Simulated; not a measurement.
# ZrO2: response to strain, part 2 of 2

Aim: deform ZrO2 (equal xy, yz and zx engineering shear strains of +3 %) and compute stress, forces and field gradients with LAPW, PAW and all-electron datasets made for the crystal.

DFT PBEsol; a database cell (COD). «Crystal datasets» are all-electron PAW datasets made for this crystal. Earlier steps stand in the parts before.

## (5) Datasets made for this crystal

Contents of input.yaml:

```yaml
crystal:
  lattice:
    - [3.5961, 0.0539415, 0.0539415]
    - [0.0539415, 3.5961, 0.0539415]
    - [0.077655, 0.077655, 5.177]
  atoms:
    - { symbol: Zr, position: [0.0, 0.0, 0.0] }
    - { symbol: Zr, position: [0.5, 0.5, 0.5] }
    - { symbol: O, position: [0.0, 0.5, 0.203] }
    - { symbol: O, position: [0.0, 0.5, 0.703] }
    - { symbol: O, position: [0.5, 0.0, 0.297] }
    - { symbol: O, position: [0.5, 0.0, 0.797] }
kpoints:
  mp_grid: { grid: [6, 6, 4] }
scf:
  occupations: { method: fermi_dirac, width: 0.01 }
hamiltonian:
  xc: pbesol
  pseudopotentials: { kind: all_electron, datasets: crystal }
output:
  forces: true
  stress: true
  eigenvalues: true
  efg: { contact_densities: true }
```

Launch:

```console
dft run input.yaml --threads 2 --pin off --max-ram 8192MiB --backend cpu --events-out ev --progress --plain --runs-dir out
```

Log:

```text
hamiltonian.pseudopotentials.datasets: crystal makes datasets for this crystal and solves the spheres of its atoms anew in each pass: cutoff 400.0 eV, the density's 1600.0 eV; for an error of 0.50 meV an atom under PBE, 3.0 meV for the cell; an energy difference from a run of another recipe may be off by several times the error for the cell, under r2SCAN by more, where some 0.1 meV an atom stays at smaller errors; O in spheres of 0.979 Å, 6 of its electrons in bands; Zr in spheres of 1.074 Å, 12 of its electrons in bands
Zr: output.efg is read without spin–orbit coupling, which moves field gradients at and beside such atoms by some per cent and up to a factor of two; PAW files take it under magnetization.noncollinear and magnetization.spin_orbit
Engine: dft
Pseudopotentials: kind: all_electron
Pseudopotential: Zr, paw, valence charge 12, recommended cutoff 400 eV (normal), Koelling and Harmon's equation, gaussian nucleus
Pseudopotential: O, paw, valence charge 6, recommended cutoff 400 eV (normal), Koelling and Harmon's equation, gaussian nucleus
Functional definition: PBEsol
  exchange = pbesol_x
  correlation = pbesol_c
Crystal: 6 atoms, lattice volume = 66.904 Å³
Basis set: ecut = 400 eV, 1207 PW (Γ), exchange–correlation on 48×48×72 points (8 copies of the dense FFT grid, shifted against one another)
Bands: 30, of which v1, the nominal top of the filled ones, is band 24 counted from 1 (23 counted from 0)
Symmetry: 4 space group operations
Space group: C2/c (ITA 15), of the structure as read, at distance tolerance 4.1e-5 Å
k-points: 47 of 144
Non-local potential: Zr, projectors of the file, l = 0: 2, l = 1: 2, l = 2: 1
Non-local potential: O, projectors of the file, l = 0: 1, l = 1: 2
PAW form: soft (Blöchl's): semilocal exchange-correlation on the pseudo side does not see the compensation charge
PAW one-centre angular grid: Zr, 590 points (default); XC on its mesh's 1809 points in the sphere
PAW one-centre angular grid: O, 110 points (default); XC on its mesh's 1937 points in the sphere
Initial density: superposition of atomic densities (neutral atoms: chi_scale 0, normalization atom)
Initial wavefunctions: pseudopotential atomic-orbital guess
Functional: x = pbesol(κ = 0.804, μ = 0.12345679012345678), c = pbesol(β = 0.046)
iter 1 solved again at ethr=5.80e-2 eV; its pass at ethr=1.00e-1 eV (dr2=2.78e1 eV) is discarded
SCF iter   1: F=—  HF=-203928.962529 eV  |F-HF|=—  |Δ(HF+E_count)|=         —  Δρ=1.99e-1  dr2=2.75e1  ethr=5.80e-2  ⟨swp⟩=2.0  Hψ=6854  notcnv=0
preconditioner: auto → Resta (q_TF=auto, 2.581 Å⁻¹)  ε∞=3.7  [insulator: Δε(μ)=7.173 eV  Ē_g=18.368 eV  σ=0.010 eV  W_gap=1.00  n_scr=20 (ndim 8)  ℏωp=30.1 eV  f_vac=0.000  D(μ)=0.00/eV (n_scr^D=0)  ε∞_Penn≈3.7]
iter 2 solved again at ethr=1.90e-3 eV; its pass at ethr=5.74e-2 eV (dr2=9.14e-1 eV) is discarded
SCF iter   2: F=—  HF=-203922.039846 eV  |F-HF|=—  |Δ(HF+E_count)|=    6.92e0  Δρ=5.88e-2  dr2=9.09e-1  ethr=1.90e-3  ⟨swp⟩=3.1  Hψ=6975  notcnv=0  defer=6
SCF iter   3: F=—  HF=-203921.770775 eV  |F-HF|=—  |Δ(HF+E_count)|=   2.69e-1  Δρ=2.83e-2  dr2=3.22e-1  ethr=1.89e-3  ⟨swp⟩=2.2  Hψ=2830  notcnv=0  defer=8
SCF iter   4: F=—  HF=-203921.713368 eV  |F-HF|=—  |Δ(HF+E_count)|=   5.74e-2  Δρ=4.47e-3  dr2=1.23e-2  ethr=6.70e-4  ⟨swp⟩=3.9  Hψ=3165  notcnv=0  defer=35
SCF iter   5: F=—  HF=-203921.719142 eV  |F-HF|=—  |Δ(HF+E_count)|=   5.77e-3  Δρ=1.58e-3  dr2=1.56e-3  ethr=2.56e-5  ⟨swp⟩=4.8  Hψ=4105  notcnv=1  defer=49
SCF iter   6: F=—  HF=-203921.719211 eV  |F-HF|=—  |Δ(HF+E_count)|=   6.99e-5  Δρ=3.91e-4  dr2=1.27e-4  ethr=3.25e-6  ⟨swp⟩=4.1  Hψ=3971  notcnv=0  defer=21
SCF iter   7: F=—  HF=-203921.719279 eV  |F-HF|=—  |Δ(HF+E_count)|=   6.79e-5  Δρ=7.66e-5  dr2=5.51e-6  ethr=2.64e-7  ⟨swp⟩=3.2  Hψ=3077  notcnv=0  defer=12
SCF iter   8: F=—  HF=-203921.719281 eV  |F-HF|=—  |Δ(HF+E_count)|=   2.06e-6  Δρ=3.49e-5  dr2=8.72e-7  ethr=1.15e-8  ⟨swp⟩=3.3  Hψ=3055  notcnv=0  defer=8
SCF iter   9: F=-203921.719281 eV  HF=-203921.719281 eV  |F-HF|=1.76e-8  |Δ(HF+E_count)|=   6.07e-8  Δρ=6.59e-6  dr2=2.76e-8  ethr=1.82e-9  ⟨swp⟩=4.0  Hψ=3231  notcnv=0  defer=6
SCF 1 converged in 9 iterations: F = -203921.719285 eV  dr2 = 2.76e-8
  Residual-converged pass: ⟨swp⟩=4.8  Hψ=4288  notcnv=0  max |occ|·‖R‖ = 6.7e-6 eV (tolerance 6.7e-6 eV)  dr2=3.09e-8  dr2_onsite=1.14e-8  max |Δocc| = 0.0e0
SCF converged after 9 iterations
Free energy (F): -203921.719285 eV
Harris-Foulkes:  -203921.719285 eV  (|F-HF|=1.76e-8)
Internal energy: -203921.719285 eV  (E = F + TS)
E sigma→0 (E₀):  -203921.719285 eV
Past the cutoff: the bands carry plane waves up to 1.75 times it, of which those up to 1.5 times it add -0.000122 eV an atom, each by itself; the spheres take 0.000134 eV an atom off the energy for waves past 1.75 times it
By the cutoff:   a pressure is off by up to 0.006 GPa (1.2 times the spheres' own share and the shells' term, over an atom's volume, and 0.004 GPa: a bound that held against runs at twice the plane waves)
Past the cutoffs: a stress includes 0.0018 GPa for waves and charges beyond them, in addition to the slope of what the spheres take
In the spheres:  the bands' charges fall short by 1.4e-6 e at most (sound up to 1e-3)
Fermi energy:    14.440897 eV
--- Per-component energies (eV) ---
  The terms above E_closure are by the made datasets' own strengths, without shells solved beside the bands.
--- Forces (eV/Å), atoms counted from 1 ---
  atom   1  Zr    -0.28851395     0.28851395     0.00000000
  atom   2  Zr     0.28851395    -0.28851395    -0.00000000
  atom   3  O      0.08729351    -0.26122484    -0.06375276
  atom   4  O     -0.26122484     0.08729351    -0.06375276
  atom   5  O     -0.08729351     0.26122484     0.06375276
  atom   6  O      0.26122484    -0.08729351     0.06375276
  max |Σ_I F_I| component: 5.55e-17 eV/Å
--- Stress (GPa, compression-positive) ---
       -1.812073      -5.017278      -2.545982
       -5.017278      -1.812073      -2.545982
       -2.545982      -2.545982      -0.850941
  P = ⅓ Tr σ = -1.4917 GPa (-14.917 kbar)
--- PAW observables at the nuclei: V_zz in 10²¹ V/m², potentials from the cell's mean, atoms counted from 1 ---
  atom   1  Zr V_zz =    +5.962067   η = 0.6038   by run symmetry: allowed
            electrostatic potential = -5924.550506 V   contact ρ = 489782.255215 e/Å³
  atom   2  Zr V_zz =    +5.962067   η = 0.6038   by run symmetry: allowed
            electrostatic potential = -5924.550506 V   contact ρ = 489782.255215 e/Å³
  atom   3  O  V_zz =    +1.172339   η = 0.6008   by run symmetry: allowed
            electrostatic potential = -627.377774 V   contact ρ = 2143.733134 e/Å³
  atom   4  O  V_zz =    +1.172339   η = 0.6008   by run symmetry: allowed
            electrostatic potential = -627.377774 V   contact ρ = 2143.733134 e/Å³
  atom   5  O  V_zz =    +1.172339   η = 0.6008   by run symmetry: allowed
            electrostatic potential = -627.377774 V   contact ρ = 2143.733134 e/Å³
  atom   6  O  V_zz =    +1.172339   η = 0.6008   by run symmetry: allowed
            electrostatic potential = -627.377774 V   contact ρ = 2143.733134 e/Å³
--- Band table (eV; the first three rows and the last of 47) ---
  k-point 0: bands = ["-34.8192", "-34.7610", "-13.4587", "-12.9072", "-12.8666", "-12.7538", "-12.7389", "-12.7210", "-5.0826", "-3.8151", "-3.1019", "-2.7924", "7.3656", "7.7310", "7.8520", "7.8985", "9.8798", "10.0579", "10.9920", "11.3216", "11.9036", "12.2518", "12.3452", "12.4458", "16.3870", "16.8642", "17.5496"]
  k-point 1: bands = ["-34.8107", "-34.7695", "-13.3676", "-12.8831", "-12.8712", "-12.8456", "-12.7638", "-12.7425", "-4.8085", "-3.6812", "-3.4249", "-2.9546", "7.8803", "8.0180", "8.0883", "8.3081", "9.2877", "9.4733", "10.9678", "11.4699", "11.5010", "11.7262", "12.3326", "12.4750", "16.5552", "17.0845", "17.5578"]
  k-point 2: bands = ["-34.7901", "-34.7901", "-13.1325", "-13.1325", "-12.8243", "-12.8243", "-12.7938", "-12.7938", "-4.1369", "-4.1369", "-3.3351", "-3.3351", "8.4782", "8.4782", "8.6905", "8.6905", "9.2614", "9.2614", "9.7608", "9.7608", "11.9106", "11.9106", "12.4668", "12.4668", "16.9873", "16.9873", "17.5670"]
  k-point 46: bands = ["-34.7557", "-34.7557", "-13.2589", "-13.2589", "-13.2493", "-13.2493", "-12.9027", "-12.9027", "-3.3225", "-3.3225", "-3.2022", "-3.2022", "8.1370", "8.1370", "8.4645", "8.4645", "10.5635", "10.5635", "10.6142", "10.6142", "11.0918", "11.0918", "12.4411", "12.4411", "17.5911", "17.5911", "18.0031"]
```

Wall time 13 s (2 threads of Arm Neoverse V2, shared host); peak memory 0.7 GiB.

In short: pressure -1.49 GPa; gap on the k mesh 3.91 eV; largest force 0.408 eV/Å; Vzz Zr1 5.96 (η = 0.60), O3 1.17 (η = 0.60) (10²¹ V/m²).

## (6) Stress and forces compared

Stress (GPa, compression positive):

```tsv
method	xx	yy	zz	yz	xz	xy
LAPW	-1.82	-1.82	-0.85	-2.55	-2.55	-5.02
PAW	-1.78	-1.78	-0.84	-2.55	-2.55	-5.01
crystal datasets	-1.81	-1.81	-0.85	-2.55	-2.55	-5.02
```

Forces (eV/Å):

```tsv
atom	LAPW x	LAPW y	LAPW z	PAW x	PAW y	PAW z	crystal datasets x	crystal datasets y	crystal datasets z
Zr1	-0.288	0.288	0.000	-0.290	0.290	0.000	-0.289	0.289	0.000
Zr2	0.288	-0.288	0.000	0.290	-0.290	0.000	0.289	-0.289	0.000
O3	0.087	-0.261	-0.064	0.087	-0.263	-0.060	0.087	-0.261	-0.064
O4	-0.261	0.087	-0.064	-0.263	0.087	-0.060	-0.261	0.087	-0.064
O5	-0.087	0.261	0.064	-0.087	0.263	0.060	-0.087	0.261	0.064
O6	0.261	-0.087	0.064	0.263	-0.087	0.060	0.261	-0.087	0.064
```

| method | pressure (GPa) | gap on the k mesh (eV) | largest force (eV/Å) | Vzz Zr1 (10²¹ V/m²) | Vzz O3 (10²¹ V/m²) | SCF cycles, all passes |
| --- | --- | --- | --- | --- | --- | --- |
| LAPW | -1.49 | 3.91 | 0.408 | – | – | 10 |
| PAW | -1.47 | 3.91 | 0.411 | 5.91 | 1.17 | 6 |
| crystal datasets | -1.49 | 3.91 | 0.408 | 5.96 | 1.17 | 9 |

## (7) Outcome

This closing draws on all 2 parts.

| quantity | value |
| --- | --- |
| pressure | LAPW -1.49, PAW -1.47, crystal datasets -1.49 GPa |
| largest shear or deviatoric stress (LAPW) | 5.02 GPa |

In words: The largest part of the stress beyond the pressure is 5.02 GPa in size, in the xy component; the atoms are carried along and not relaxed. No run of the undeformed cell stands beside it, so the pressure holds what the given cell had before the change. PAW: stress within 0.04 GPa of LAPW, forces within 4 meV/Å. Crystal datasets: stress within 0.01 GPa of LAPW, forces within 1 meV/Å.
